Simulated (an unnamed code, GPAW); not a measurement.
# ZnCdS₂ with PBE in single-zeta orbitals from a Python script

These are simulated results from GPAW 26.7.0, not measurements. The cell began as a database structure and was relaxed with r2SCAN in plane waves (unnamed code). It may be hypothetical. All runs are without spin polarisation.

The symmetry is P-4m2 (No. 115, tetragonal); conventional cell a = 3.957 Å, c = 5.701 Å, 22.32 Å³ an atom. Zn has 4 S at 2.35 Å; Cd has 4 S at 2.53 Å; S has 2 Zn at 2.35 Å and 2 Cd at 2.53 Å.

The basis is minimal: single zeta, one radial function for each shell that the log's basis lists. It describes the filled bands fairly and the empty ones poorly.

run.py reads:

```python
import json
from ase import Atoms
from gpaw import GPAW, PW, FermiDirac

atoms = Atoms(['Zn', 'Cd', 'S', 'S'],
              cell=[[3.957088, 0.0, 0.0], [0.0, 3.957088, 0.0], [0.0, 0.0, 5.700886]],
              scaled_positions=[[0.0, 0.0, 0.5], [0.5, 0.5, 0.0], [0.5, 0.0, 0.275963], [-0.0, 0.5, 0.724037]],
              pbc=True)
calc = GPAW(mode='lcao', basis='sz(dzp)', h=0.2, xc='PBE', kpts={'size': (4, 4, 4), 'gamma': True},
            occupations=FermiDirac(0.02), maxiter=100, legacy_gpaw=True, txt='gpaw.txt')
atoms.calc = calc
res = {'energy': atoms.get_potential_energy(force_consistent=True)}
res['electrons'] = calc.get_number_of_electrons()
res['k'] = calc.get_ibz_k_points().tolist()
res['levels'] = [calc.get_eigenvalues(kpt=i).tolist() for i in range(len(res['k']))]
points = [[0.0, 0.0, 0.0], [0.0, 0.5, 0.0], [0.5, 0.5, 0.0], [0.0, 0.0, 0.5], [0.0, 0.5, 0.5], [0.5, 0.5, 0.5]]
bands = calc.fixed_density(kpts=points, symmetry='off', txt='bands.txt')
res['points'] = [bands.get_eigenvalues(kpt=i).tolist() for i in range(len(points))]
json.dump(res, open('results.json', 'w'))
print('free energy (eV):', round(res['energy'], 5))
```

Command: `python run.py`.

The log gpaw.txt, trimmed of paths, versions and times, then the last line on the terminal. An iter line gives the energy in eV and the logarithms of the changes of orbitals (plane waves alone) and density (c: converged):

```
___ ___ ___ _ _ _
 |   |   |_  | | | |

 | | | | | . | | | |

 |__ |  _|___|_____|  26.7.0
 |___|_|

Input parameters:
  basis: sz(dzp)
  h: 0.2
  kpts: {gamma: True,
         size: (4, 4, 4)}
  maxiter: 100
  mode: lcao
  occupations: {fixmagmom: False,
                name: fermi-dirac,
                width: 0.02}
  xc: PBE

System changes: positions, numbers, cell, pbc, initial_charges, initial_magmoms

Initialize ...

species:
  Zn:
    name:    Zinc
    Z:       30.0
    valence: 12
    core:    18
    charge:  0.0  # [|e|]
    compensation charges:
      type: gauss
      rc: 0.37  # [Å]
      lmax: 2
    cutoffs:
      filter: 2.14  # [Å]
      core: 2.28  # [Å]
    projectors
    | kind |    occ | energy [eV] | rcut [Å] |

    |------|--------|-------------|----------|

    |   4s |  2.000 |      -5.977 |    1.286 |

    |   4p |  0.000 |      -1.117 |    1.270 |

    |   3d | 10.000 |     -10.142 |    1.180 |

    |    s |        |      21.234 |    1.286 |

    |    p |        |      26.095 |    1.270 |

    |    d |        |      17.070 |    1.180 |

    LCAO basis set for Zn:
      Name: sz(dzp)
      Number of radial functions: 3
      Number of spherical harmonics: 9
        l=0, rc=8.1562 Bohr: 4s-sz confined orbital
        l=1, rc=12.4062 Bohr: 4p-sz confined orbital
        l=2, rc=4.3594 Bohr: 3d-sz confined orbital
      Number of RI-basis functions 0

  Cd:
    name:    Cadmium
    Z:       48.0
    valence: 12
    core:    36
    charge:  0.0  # [|e|]
    compensation charges:
      type: gauss
      rc: 0.38  # [Å]
      lmax: 2
    cutoffs:
      filter: 2.12  # [Å]
      core: 2.62  # [Å]
    projectors
    | kind |    occ | energy [eV] | rcut [Å] |

    |------|--------|-------------|----------|

    |   5s |  2.000 |      -5.655 |    1.191 |

    |   5p |  0.000 |      -1.186 |    1.228 |

    |   4d | 10.000 |     -11.739 |    1.164 |

    |    s |        |      21.556 |    1.191 |

    |    p |        |      26.026 |    1.228 |

    |    d |        |      15.473 |    1.164 |

    LCAO basis set for Cd:
      Name: sz(dzp)
      Number of radial functions: 3
      Number of spherical harmonics: 9
        l=0, rc=8.5781 Bohr: 5s-sz confined orbital
        l=1, rc=12.6406 Bohr: 5p-sz confined orbital
        l=2, rc=4.9062 Bohr: 4d-sz confined orbital
      Number of RI-basis functions 0

  S:
    name:    Sulfur
    Z:       16.0
    valence: 6
    core:    10
    charge:  0.0  # [|e|]
    compensation charges:
      type: gauss
      rc: 0.24  # [Å]
      lmax: 2
    cutoffs:
      filter: 1.77  # [Å]
      core: 1.66  # [Å]
    projectors
    | kind |    occ | energy [eV] | rcut [Å] |

    |------|--------|-------------|----------|

    |   3s |  2.000 |     -17.254 |    0.974 |

    |   3p |  4.000 |      -7.008 |    0.979 |

    |    s |        |       9.957 |    0.974 |

    |    p |        |      20.203 |    0.979 |

    |    d |        |       0.000 |    0.900 |

    LCAO basis set for S:
      Name: sz(dzp)
      Number of radial functions: 2
      Number of spherical harmonics: 4
        l=0, rc=5.5156 Bohr: 3s-sz confined orbital
        l=1, rc=6.9375 Bohr: 3p-sz confined orbital
      Number of RI-basis functions 0

Reference energy: -222749.684784  # eV

Spin-paired calculation

Convergence criteria:
 Maximum [total energy] change in last 3 cyles: 0.0005 eV / valence electron
 Maximum integral of absolute [dens]ity change: 0.0001 electrons / valence electron
 Maximum integral of absolute [eigenst]ate change: 4e-08 eV^2 / valence electron
 Maximum number of scf [iter]ations: 100
 (Square brackets indicate name in SCF output, whereas a 'c' in
 the SCF output indicates the quantity has converged.)

Symmetries present (total): 8

  ( 1  0  0)  ( 1  0  0)  ( 0  1  0)  ( 0  1  0)  ( 0 -1  0)  ( 0 -1  0)
  ( 0  1  0)  ( 0 -1  0)  ( 1  0  0)  (-1  0  0)  ( 1  0  0)  (-1  0  0)
  ( 0  0  1)  ( 0  0  1)  ( 0  0 -1)  ( 0  0 -1)  ( 0  0 -1)  ( 0  0 -1)

  (-1  0  0)  (-1  0  0)
  ( 0  1  0)  ( 0 -1  0)
  ( 0  0  1)  ( 0  0  1)

64 k-points: 4 x 4 x 4 Monkhorst-Pack grid + [1/8,1/8,1/8]
18 k-points in the irreducible part of the Brillouin zone
       k-points in crystal coordinates                weights
   0:     0.00000000    0.00000000    0.00000000          1/64
   1:     0.00000000    0.00000000    0.25000000          2/64
   2:     0.00000000    0.00000000    0.50000000          1/64
   3:     0.25000000    0.00000000    0.00000000          4/64
   4:     0.25000000    0.00000000    0.25000000          8/64
   5:     0.25000000    0.00000000    0.50000000          4/64
   6:     0.25000000    0.25000000    0.00000000          4/64
   7:     0.25000000    0.25000000    0.25000000          8/64
   8:     0.25000000    0.25000000    0.50000000          4/64
   9:     0.50000000    0.00000000    0.00000000          2/64
          ...
  17:     0.50000000    0.50000000    0.50000000          1/64

Wave functions: LCAO
  Diagonalizer: Serial LAPACK
  Atomic Correction: dense with blas
  Data-type: complex

Occupation numbers: Fermi-Dirac:
  width: 0.0200  # eV

Eigensolver
   LCAO using direct dense diagonalizer

Densities:
  Coarse grid: 20*20*28 grid
  Fine grid: 40*40*56 grid
  Total Charge: 0.000000

Density mixing:
  Method: separate
  Backend: msr1
  Linear mixing parameter: 0.05
  old densities: 10
  Width of damping distribution: 1.1
  Damping of long wavelength oscillations: 20

Hamiltonian:
  XC and Coulomb potentials evaluated on a 40*40*56 grid
  Using the PBE Exchange-Correlation functional
  Interpolation: tri-quintic (5. degree polynomial)
  Poisson solver: FastPoissonSolver using
    Stencil: 6*3+1=19 point O(h^6) finite-difference Laplacian
    FFT axes: [np.int64(0), np.int64(1), np.int64(2)]
    FST axes: []

XC parameters: PBE with 2 nearest neighbor stencil

Total number of cores used: 1

Number of atoms: 4
Number of atomic orbitals: 26
Number of bands in calculation: 26
Number of valence electrons: 36
Bands to converge: occupied

... initialized

Initializing position-dependent things.

Density initialized from atomic densities
   .---------.
  /|         |

 * |         |

 |S|         |

 | |         |

 Zn|         |

 | |         |

 | .--S------.
 |/    Cd   /
 *---------*
Positions:
   0 Zn     0.000000    0.000000    2.850443    ( 0.0000,  0.0000,  0.0000)
   1 Cd     1.978544    1.978544    0.000000    ( 0.0000,  0.0000,  0.0000)
   2 S      1.978544    0.000000    1.573234    ( 0.0000,  0.0000,  0.0000)
   3 S      0.000000    1.978544    4.127652    ( 0.0000,  0.0000,  0.0000)

Unit cell:
           periodic     x           y           z      points  spacing
  1. axis:    yes    3.957088    0.000000    0.000000    20     0.1979
  2. axis:    yes    0.000000    3.957088    0.000000    20     0.1979
  3. axis:    yes    0.000000    0.000000    5.700886    28     0.2036

  Lengths:   3.957088   3.957088   5.700886
  Angles:   90.000000  90.000000  90.000000

Effective grid spacing dv^(1/3) = 0.1998

iter:   1   -10.617925        c
iter:   2   -10.577960        c -1.26
iter:   3   -10.406880        c -1.28
iter:   4   -10.402515        c -2.10
iter:   5   -10.402180c       c -2.71
iter:   6   -10.402169c       c -3.68
iter:   7   -10.402167c       c -4.17c

Converged after 7 iterations.

Energy contributions relative to reference atoms: (reference = -222749.684784)

Kinetic:        +70.036868
Potential:      -60.452126
External:        +0.000000
XC:             -20.216397
Entropy (-ST):   -0.000000
Local:           +0.229487
SIC:             +0.000000
--------------------------
Free energy:    -10.402167
Extrapolated:   -10.402167

Showing only first 2 kpts
 Kpt  Band  Eigenvalues  Occupancy
  0    16      3.78459    2.00000
  0    17      3.78459    2.00000
  0    18      5.18641    0.00000
  0    19      8.45203    0.00000

  1    16      3.44454    2.00000
  1    17      3.44454    2.00000
  1    18      6.35389    0.00000
  1    19      8.55779    0.00000

Fermi level: 4.41398

Gap: 1.402 eV
Transition (v -> c):
  (s=0, k=0, n=17, [0.00, 0.00, 0.00]) -> (s=0, k=0, n=18, [0.00, 0.00, 0.00])
No difference between direct/indirect transitions

free energy (eV): -10.40217
```

The gap in the log is over the mesh alone; results.json adds the listed points. PBE in single-zeta orbitals gives a gap of 1.40 eV. On the same cell, plane-wave PBE (unnamed code, 6×6×4 k points and the special points) gives a gap of 1.44 eV and r2SCAN a gap of 1.93 eV; on shared hosts these took about 9 and 22 core-seconds on the 4-atom cell. Semilocal gaps usually lie below measured ones.

Spin-orbit coupling is left out.
